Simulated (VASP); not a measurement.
# Sr3SnO (Pm-3m) in VASP: further runs

One crystal, Sr3SnO, is run at these levels: PBE; tasks: density of states, electric field gradients.

Everything below comes from runs of VASP 6.6.1. Logs are shortened: lines on timing, memory, paths and dates and some standing lists are left out, and cuts for length are marked.

## 1. Starting point

The structure is cubic, space group Pm-3m (No. 221). Conventional cell: a = 5.120 Å, b = 5.120 Å, c = 5.120 Å, α = 90.00°, β = 90.00°, γ = 90.00°. Around Sr (site symmetry 4/mmm) lie 2 O at 2.56 Å. Sn (site symmetry m-3m) has 12 Sr at 3.62 Å as nearest neighbours. O (site symmetry m-3m) has 6 Sr at 2.56 Å as nearest neighbours.

## 2. Density of states, PBE

The input, POSCAR:

```
Sr3SnO
1.0
    5.1200000000      0.0000000000      0.0000000000
    0.0000000000      5.1200000000      0.0000000000
    0.0000000000      0.0000000000      5.1200000000
Sr Sn O
3 1 1
Direct
    0.0000000000      0.5000000000      0.5000000000
    0.5000000000      0.0000000000      0.5000000000
    0.5000000000      0.5000000000      0.0000000000
    0.0000000000      0.0000000000      0.0000000000
    0.5000000000      0.5000000000      0.5000000000
```

The input, INCAR.step1:

```
SYSTEM = Sr3SnO
  ALGO = Normal
  EDIFF = 1E-6
  ENCUT = 520
  GGA = PE
  ISIF = 2
  ISMEAR = -1
  LASPH = .True.
  LCHARG = .True.
  LREAL = .False.
  LWAVE = .False.
  NBANDS = 33
  NELM = 100
  PREC = Accurate
  SIGMA = 0.01
```

The input, KPOINTS.step1:

```
k-points
0
Gamma
  5 5 5
  0 0 0
```

The input, INCAR.step2:

```
SYSTEM = Sr3SnO
  ALGO = Normal
  EDIFF = 1E-6
  ENCUT = 520
  GGA = PE
  ICHARG = 11
  ISIF = 2
  ISMEAR = -5
  LASPH = .True.
  LCHARG = .False.
  LORBIT = 11
  LREAL = .False.
  LWAVE = .False.
  NEDOS = 1001
  NELM = 100
  PREC = Accurate
  SIGMA = 0.01
```

The input, KPOINTS.step2:

```
k-points
0
Gamma
  8 8 8
  0 0 0
```

Potentials or basis: VASP PAW PBE potentials, release 64 (Sr_sv, Sn_d, O).

Launch:

```
$ cat potpaw_PBE.64/Sr_sv/POTCAR potpaw_PBE.64/Sn_d/POTCAR potpaw_PBE.64/O/POTCAR > POTCAR
$ cp INCAR.step1 INCAR
$ cp KPOINTS.step1 KPOINTS
$ mpirun -np 1 vasp_std > vasp.out
$ cp INCAR.step2 INCAR
$ cp KPOINTS.step2 KPOINTS
$ mpirun -np 1 vasp_std > vasp.out
```

OUTCAR:

```text
SYSTEM = Sr3SnO
   EDIFF = 1E-6
   ENCUT = 520
   GGA = PE
   ICHARG = 11
   ISIF = 2
   ISMEAR = -5
   LASPH = .True.
   LORBIT = 11
   LREAL = .False.
   NELM = 100
   PREC = Accurate

 ion  position               nearest neighbor table
   1  0.000  0.500  0.500-   5 2.56   5 2.56   4 3.62   2 3.62   3 3.62   4 3.62   2 3.62   4 3.62
                             4 3.62   2 3.62   3 3.62   3 3.62   3 3.62   2 3.62
   2  0.500  0.000  0.500-   5 2.56   5 2.56   4 3.62   1 3.62   3 3.62   4 3.62   1 3.62   3 3.62
                             3 3.62   3 3.62   1 3.62   4 3.62   4 3.62   1 3.62
   3  0.500  0.500  0.000-   5 2.56   5 2.56   4 3.62   1 3.62   1 3.62   2 3.62   2 3.62   2 3.62
                             4 3.62   2 3.62   1 3.62   4 3.62   1 3.62   4 3.62
   4  0.000  0.000  0.000-   1 3.62   2 3.62   3 3.62   1 3.62   2 3.62   1 3.62   3 3.62   1 3.62
                             2 3.62   3 3.62   2 3.62   3 3.62
   5  0.500  0.500  0.500-   1 2.56   2 2.56   3 2.56   3 2.56   2 2.56   1 2.56

  LATTYP: Found a simple cubic cell.
 ALAT       =     5.1200000000

  Lattice vectors:

 A1 = (   5.1200000000,   0.0000000000,   0.0000000000)
 A2 = (   0.0000000000,   5.1200000000,   0.0000000000)
 A3 = (   0.0000000000,   0.0000000000,   5.1200000000)

Analysis of symmetry for initial positions (statically):
=====================================================================
 Subroutine PRICEL returns:
 Original cell was already a primitive cell.

 Routine SETGRP: Setting up the symmetry group for a
 simple cubic supercell.

 Subroutine GETGRP returns: Found 48 space group operations
 (whereof 48 operations were pure point group operations)
 out of a pool of 48 trial point group operations.

The static configuration has the point symmetry O_h .

Analysis of symmetry for dynamics (positions and initial velocities):
=====================================================================
 Subroutine PRICEL returns:
 Original cell was already a primitive cell.

 Routine SETGRP: Setting up the symmetry group for a
 simple cubic supercell.

 Subroutine GETGRP returns: Found 48 space group operations
 (whereof 48 operations were pure point group operations)
 out of a pool of 48 trial point group operations.

The dynamic configuration has the point symmetry O_h .

 Subroutine INISYM returns: Found 48 space group operations
 (whereof 48 operations are pure point group operations),
 and found     1 'primitive' translations

----------------------------------------------------------------------------------------

                                     Primitive cell

  volume of cell :     134.2177

  direct lattice vectors                    reciprocal lattice vectors
     5.120000000  0.000000000  0.000000000     0.195312500  0.000000000  0.000000000
     0.000000000  5.120000000  0.000000000     0.000000000  0.195312500  0.000000000
     0.000000000  0.000000000  5.120000000     0.000000000  0.000000000  0.195312500

  length of vectors
     5.120000000  5.120000000  5.120000000     0.195312500  0.195312500  0.195312500

  position of ions in fractional coordinates (direct lattice)
     0.000000000  0.500000000  0.500000000
     0.500000000  0.000000000  0.500000000
     0.500000000  0.500000000  0.000000000
     0.000000000  0.000000000  0.000000000
     0.500000000  0.500000000  0.500000000

  ion indices of the primitive-cell ions
   primitive index   ion index
                 1           1
                 2           2
                 3           3
                 4           4
                 5           5

----------------------------------------------------------------------------------------

 KPOINTS: k-points

Automatic generation of k-mesh.
 Grid dimensions read from file:
 generate k-points for:    8    8    8

 Generating k-lattice:

  Cartesian coordinates                     Fractional coordinates (reciprocal lattice)
     0.024414062  0.000000000  0.000000000     0.125000000  0.000000000  0.000000000
     0.000000000  0.024414062  0.000000000     0.000000000  0.125000000  0.000000000
     0.000000000  0.000000000  0.024414062     0.000000000  0.000000000  0.125000000

  Length of vectors
     0.024414062  0.024414062  0.024414062

  Shift w.r.t. Gamma in fractional coordinates (k-lattice)
     0.000000000  0.000000000  0.000000000

 TETIRR: Found    250 inequivalent tetrahedra from     3072

 Subroutine IBZKPT returns following result:
 ===========================================

 Found     35 irreducible k-points:

 Following reciprocal coordinates:
            Coordinates               Weight
  0.000000  0.000000  0.000000      1.000000
  0.125000  0.000000  0.000000      6.000000
  0.250000  0.000000  0.000000      6.000000
  0.375000  0.000000  0.000000      6.000000
  0.500000  0.000000  0.000000      3.000000
  0.125000  0.125000  0.000000     12.000000
[... 16 lines left out ...]
  0.375000  0.375000  0.125000     24.000000
  0.500000  0.375000  0.125000     24.000000
 [... further k-points ...]
   k-points           NKPTS =     35   k-points in BZ     NKDIM =     35   number of bands    NBANDS=     30
   number of dos      NEDOS =   1001   number of ions     NIONS =      5
   total plane-waves  NPLWV =  64000
   dimension x,y,z NGX =    40 NGY =   40 NGZ =   40
   dimension x,y,z NGXF=    80 NGYF=   80 NGZF=   80
   ions per type =               3   1   1
   NGX,Y,Z   is equivalent  to a cutoff of  12.99, 12.99, 12.99 a.u.
   NGXF,Y,Z  is equivalent  to a cutoff of  25.98, 25.98, 25.98 a.u.
 SYSTEM =  Sr3SnO
   PREC   = accura    normal or accurate (medium, high low for compatibility)
   ISTART =      0    job   : 0-new  1-cont  2-samecut
   ICHARG =     11    charge: 1-file 2-atom 10-const
   ISPIN  =      1    spin polarized calculation?
   LNONCOLLINEAR =      F non collinear calculations
   LSORBIT =      F    spin-orbit coupling
   LASPH  =      T    aspherical Exc in radial PAW
   ENCUT  =  520.0 eV  38.22 Ry    6.18 a.u.   9.52  9.52  9.52*2*pi/ulx,y,z
   NELM   =    100;   NELMIN=  2; NELMDL=  0     # of ELM steps
   EDIFF  = 0.1E-05   stopping-criterion for ELM
   LREAL  =      F    real-space projection
   EDIFFG = 0.1E-04   stopping-criterion for IOM
   NSW    =      0    number of steps for IOM
   IBRION =     -1    ionic relax: 0-MD 1-quasi-New 2-CG
   NFREE  =      0    steps in history (QN), initial steepest desc. (CG)
   ISIF   =      2    stress and relaxation
   ISYM   =      2    0-nonsym 1-usesym 2-fastsym
   POTIM  = 0.5000    time-step for ionic-motion
   TEBEG  =    0.0;   TEEND  =   0.0 temperature during run
   PSTRESS=    0.0 pullay stress
   NELECT =      50.0000    total number of electrons
   NUPDOWN=      -1.0000    fix difference up-down
   EMIN   =  10.00;   EMAX   =-10.00  energy-range for DOS
   EFERMI =   0.00;   METHOD = LEGACY
   ISMEAR =    -5;   SIGMA  =   0.01  broadening in eV -4-tet -1-fermi 0-gaus
   EFERMI_NEDOS =   21; number of points for ismear=-14 and -15
   IALGO  =     38    algorithm
   IMIX   =      4    mixing-type and parameters
     AMIX     =   0.40;   BMIX     =  1.00
     AMIX_MAG =   1.60;   BMIX_MAG =  1.00
  volume/ion in A,a.u.               =      26.84       181.15
  Fermi-wavevector in a.u.,A,eV,Ry     =   1.177954  2.226010 18.879102  1.387575
  Thomas-Fermi vector in A             =   2.314291
   LORBIT       =     11    0 simple, 1 ext, 2 COOP (PROOUT), +10 PAW based schemes
   GGA     = PE    functional components
   LHFCALC =     F    Hartree Fock is set to
   AEXX    =    0.0000 exact exchange contribution
   IVDW    =     0    specifies the selected vdW correction
   LEPSILON=     F    determine dielectric tensor
   LRPA    =     F    only Hartree local field effects (RPA)
 non-spin polarized calculation
 Fermi weights with tetrahedron method with Bloechl corrections
  energy-cutoff  :      520.00
  volume of cell :      134.22
 maximum number of plane-waves:      3695
 NGX is ok and might be reduce to    40

 number of electron      50.0000010 magnetization

 Free energy of the ion-electron system (eV)
  ---------------------------------------------------
  ext. energy  EPLUGINS =         0.00000000
  ---------------------------------------------------
  free energy    TOTEN  =       -21.23868789 eV

  energy without entropy =      -21.23868789  energy(sigma->0) =      -21.23868789

 E-fermi :   4.4243     XC(G=0):  -9.3468

 val. band max:        4.5428620456   @ k =   0.0000   0.0000   0.0000
 cond. band min:       4.4054750848   @ k =   0.1250   0.0000   0.0000
 fundamental gap:     -0.1373869607
 Fermi energy:         4.4243331926

 k-point     1 :       0.0000    0.0000    0.0000
  band No.  band energies     occupation
      1     -31.4949      2.00000
      2     -31.3678      2.00000
      3     -31.3678      2.00000
      4     -16.0168      2.00000
      5     -16.0168      2.00000
      6     -16.0168      2.00000
[... 22 lines left out ...]
     29       5.0379      0.00000
     30       5.0379      0.00000

 k-point     2 :       0.1250    0.0000    0.0000
  band No.  band energies     occupation
      1     -31.4905      2.00000
      2     -31.3720      2.00000
      3     -31.3678      2.00000
      4     -16.0175      2.00000
      5     -16.0175      2.00000
      6     -16.0168      2.00000
[... 22 lines left out ...]
     29       5.4585      0.00000
     30       5.4585      0.00000

 k-point     3 :       0.2500    0.0000    0.0000
  band No.  band energies     occupation
      1     -31.4785      2.00000
      2     -31.3835      2.00000
      3     -31.3676      2.00000
      4     -16.0192      2.00000
      5     -16.0192      2.00000
      6     -16.0168      2.00000
[... 682 lines left out ...]
     29       6.8030      0.00000
     30       6.8162      0.00000

 k-point    24 :       0.5000    0.3750    0.1250
  band No.  band energies     occupation
      1     -31.4242      2.00000
      2     -31.4084      2.00000
      3     -31.3940      2.00000
      4     -16.0206      2.00000
      5     -16.0201      2.00000
      6     -16.0184      2.00000
[... 22 lines left out ...]
     29       6.6966      0.00000
     30       6.8456      0.00000

 [... further k-points ...]
[... 5 lines left out ...]
  --------------------------------------------------------------------------------------
  -------------------------------------------------------------------------------------
  Total        1.4278706      1.4278706      1.4278706     -0.0000000      0.0000000     -0.0000000
  in kB       17.0447076     17.0447076     17.0447076     -0.0000000      0.0000000     -0.0000000
  external PRESSURE =      17.0447076 kB  Pullay stress =       0.0000000 kB

 VOLUME and BASIS-vectors are now :
 -----------------------------------------------------------------------------
  energy-cutoff  :      520.00
  volume of cell :      134.22
      direct lattice vectors                 reciprocal lattice vectors
     5.120000000  0.000000000  0.000000000     0.195312500  0.000000000  0.000000000
     0.000000000  5.120000000  0.000000000     0.000000000  0.195312500  0.000000000
     0.000000000  0.000000000  5.120000000     0.000000000  0.000000000  0.195312500

 POSITION                                       TOTAL-FORCE (eV/Angst)
 -----------------------------------------------------------------------------------
      0.00000      2.56000      2.56000         0.000000      0.000000      0.000000
      2.56000      0.00000      2.56000         0.000000      0.000000      0.000000
      2.56000      2.56000      0.00000         0.000000      0.000000      0.000000
      0.00000      0.00000      0.00000         0.000000      0.000000      0.000000
      2.56000      2.56000      2.56000         0.000000      0.000000      0.000000
 -----------------------------------------------------------------------------------
    total drift:                                0.000000      0.000000     -0.000000

  FREE ENERGIE OF THE ION-ELECTRON SYSTEM (eV)
  ---------------------------------------------------
  free  energy   TOTEN  =       -21.2386878863 eV

  energy  without entropy=      -21.2386878863  energy(sigma->0) =      -21.23868789

 total charge

# of ion       s       p       d       tot
------------------------------------------
    1        2.027   5.777   0.239   8.042
    2        2.027   5.777   0.239   8.042
    3        2.027   5.777   0.239   8.042
    4        1.122   1.288   9.912  12.323
    5        1.555   3.421   0.000   4.976
--------------------------------------------------
tot          8.757  22.040  10.629  41.425
```

Wall time 71 s (1 thread of Intel Xeon 6975P-C (Granite Rapids), shared host); peak memory 0.31 GiB.

Results:

| Quantity | Value |
| --- | --- |
| Valence electrons inside the program's atomic spheres | Sr 8.04; Sn 12.32; O 4.98 |

States per cell in windows of 0.5 eV (zero at the Fermi level; states under -8 eV left out):
| from (eV) | total | O5_p | Sn4_p | Sr3_d | Sr1_d | Sr2_d | Sn4_s |
| --- | --- | --- | --- | --- | --- | --- | --- |
| -8.0 | 0.00 | 0.00 | 0.00 | 0.00 | 0.00 | 0.00 | 0.00 |
| -7.5 | 0.07 | 0.00 | 0.00 | 0.00 | 0.00 | 0.00 | 0.04 |
| -7.0 | 1.81 | 0.00 | 0.00 | 0.01 | 0.01 | 0.01 | 0.98 |
| -6.5 | 0.19 | 0.00 | 0.00 | 0.00 | 0.00 | 0.00 | 0.11 |
| -6.0 | 0.00 | 0.00 | 0.00 | 0.00 | 0.00 | 0.00 | 0.00 |
| -5.5 | 0.00 | 0.00 | 0.00 | 0.00 | 0.00 | 0.00 | 0.00 |
| -5.0 | 1.89 | 0.98 | 0.00 | 0.04 | 0.04 | 0.04 | 0.01 |
| -4.5 | 1.83 | 0.99 | 0.00 | 0.03 | 0.03 | 0.03 | 0.00 |
| -4.0 | 2.29 | 1.34 | 0.00 | 0.02 | 0.02 | 0.02 | 0.00 |
| -3.5 | 0.01 | 0.01 | 0.00 | 0.00 | 0.00 | 0.00 | 0.00 |
| -3.0 | 0.14 | 0.00 | 0.02 | 0.00 | 0.00 | 0.00 | 0.00 |
| -2.5 | 1.05 | 0.03 | 0.19 | 0.02 | 0.02 | 0.02 | 0.01 |
| -2.0 | 1.52 | 0.04 | 0.30 | 0.03 | 0.03 | 0.03 | 0.01 |
| -1.5 | 2.07 | 0.02 | 0.47 | 0.05 | 0.05 | 0.05 | 0.01 |
| -1.0 | 1.19 | 0.00 | 0.28 | 0.04 | 0.04 | 0.04 | 0.00 |
| -0.5 | 0.09 | 0.00 | 0.02 | 0.00 | 0.00 | 0.00 | 0.00 |
| 0.0 | 0.13 | 0.00 | 0.00 | 0.01 | 0.01 | 0.01 | 0.00 |
| 0.5 | 0.68 | 0.00 | 0.01 | 0.07 | 0.07 | 0.07 | 0.00 |
| 1.0 | 2.23 | 0.05 | 0.03 | 0.22 | 0.22 | 0.22 | 0.01 |
| 1.5 | 2.62 | 0.08 | 0.05 | 0.25 | 0.25 | 0.25 | 0.02 |
| 2.0 | 3.94 | 0.08 | 0.06 | 0.43 | 0.43 | 0.43 | 0.04 |
| 2.5 | 0.54 | 0.01 | 0.00 | 0.07 | 0.07 | 0.07 | 0.00 |
| 3.0 | 0.00 | 0.00 | 0.00 | 0.00 | 0.00 | 0.00 | 0.00 |
| 3.5 | 0.00 | 0.00 | 0.00 | 0.00 | 0.00 | 0.00 | 0.00 |

Caveat: tetrahedron occupations give inexact forces and stress in metals.

## 3. Electric field gradients, PBE

The input, INCAR:

```
SYSTEM = Sr3SnO
PREC = Accurate ; ENCUT = 520
EDIFF = 1E-8 ; ISMEAR = -1
SIGMA = 0.01 ; LREAL = .False.
LASPH = .True. ; NELM = 100
ALGO = Normal ; ISIF = 2
LWAVE = .False. ; LCHARG = .False.
GGA = PE ; LEFG = .True.
NBANDS = 33
```

The input, KPOINTS:

```
Automatic mesh
0
Gamma
  5 5 5
  0 0 0
```

POSCAR is that of step 2.

Potentials or basis: VASP PAW PBE potentials, release 64 (Sr_sv, Sn_d, O).

Launch:

```
$ cat potpaw_PBE.64/Sr_sv/POTCAR potpaw_PBE.64/Sn_d/POTCAR potpaw_PBE.64/O/POTCAR > POTCAR
$ mpirun -np 1 vasp_std > vasp.out
```

OUTCAR:

```text
SYSTEM = Sr3SnO
   PREC = Accurate
   ENCUT = 520
   EDIFF = 1E-8
   ISMEAR = -1
   LREAL = .False.
   LASPH = .True.
   NELM = 100
   ISIF = 2
   GGA = PE

 ion  position               nearest neighbor table
   1  0.000  0.500  0.500-   5 2.56   5 2.56   4 3.62   2 3.62   3 3.62   4 3.62   2 3.62   4 3.62
                             4 3.62   2 3.62   3 3.62   3 3.62   3 3.62   2 3.62
   2  0.500  0.000  0.500-   5 2.56   5 2.56   4 3.62   1 3.62   3 3.62   4 3.62   1 3.62   3 3.62
                             3 3.62   3 3.62   1 3.62   4 3.62   4 3.62   1 3.62
   3  0.500  0.500  0.000-   5 2.56   5 2.56   4 3.62   1 3.62   1 3.62   2 3.62   2 3.62   2 3.62
                             4 3.62   2 3.62   1 3.62   4 3.62   1 3.62   4 3.62
   4  0.000  0.000  0.000-   1 3.62   2 3.62   3 3.62   1 3.62   2 3.62   1 3.62   3 3.62   1 3.62
                             2 3.62   3 3.62   2 3.62   3 3.62
[... 587 lines left out ...]
   5      -0.000    -0.000    -0.000    -0.000     0.000     0.000
---------------------------------------------------------------------

 Electric field gradients after diagonalization (V/A^2)
 (convention: |V_zz| > |V_xx| > |V_yy|)
----------------------------------------------------------------------
 ion       V_xx      V_yy      V_zz     asymmetry (V_yy - V_xx)/ V_zz
----------------------------------------------------------------------
   1      34.412    34.412   -68.823       0.000
   2      34.412    34.412   -68.823       0.000
   3      34.412    34.412   -68.823       0.000
   4      -0.000    -0.000    -0.000      -0.163
   5      -0.000    -0.000    -0.000      -0.886
----------------------------------------------------------------------

           NMR quadrupolar parameters

 Cq : quadrupolar parameter    Cq=e*Q*V_zz/h
 eta: asymmetry parameters     (V_yy - V_xx)/ V_zz
 Q  : nuclear electric quadrupole moment in mb (millibarn)
----------------------------------------------------------------------
 ion       Cq(MHz)       eta       Q (mb)
----------------------------------------------------------------------
   1      -0.166       0.000       1.000
   2      -0.166       0.000       1.000
   3      -0.166       0.000       1.000
   4      -0.000      -0.163       1.000
   5      -0.000      -0.886       1.000
----------------------------------------------------------------------
```

stdout:

```text
POSCAR found type information on POSCAR SrSnO
 POSCAR found :  3 types and       5 ions
 scaLAPACK will be used
 LDA part: xc-table for (Slater+PW92), standard interpolation
 POSCAR, INCAR and KPOINTS ok, starting setup
 FFT: planning ... GRIDC
 FFT: planning ... GRID_SOFT
 FFT: planning ... GRID
 WAVECAR not read
 entering main loop
ion   1

ion   2

ion   3

ion   4

ion   5
```

Wall time 31 s (1 thread of Intel Xeon 6975P-C (Granite Rapids), shared host); peak memory 0.25 GiB.

Results:

| Quantity | Value |
| --- | --- |
| Free energy | -21.2242 eV |
| Pressure | 1.6 GPa |
| Band gap on the k mesh | none (metal or under the smearing width) |

Electric field gradients, principal values (V/Å²):
```tsv
atom	Vxx	Vyy	Vzz
1 Sr	34.412	34.412	-68.823
2 Sr	34.412	34.412	-68.823
3 Sr	34.412	34.412	-68.823
4 Sn	0.000	0.000	0.000
5 O	0.000	0.000	0.000
```
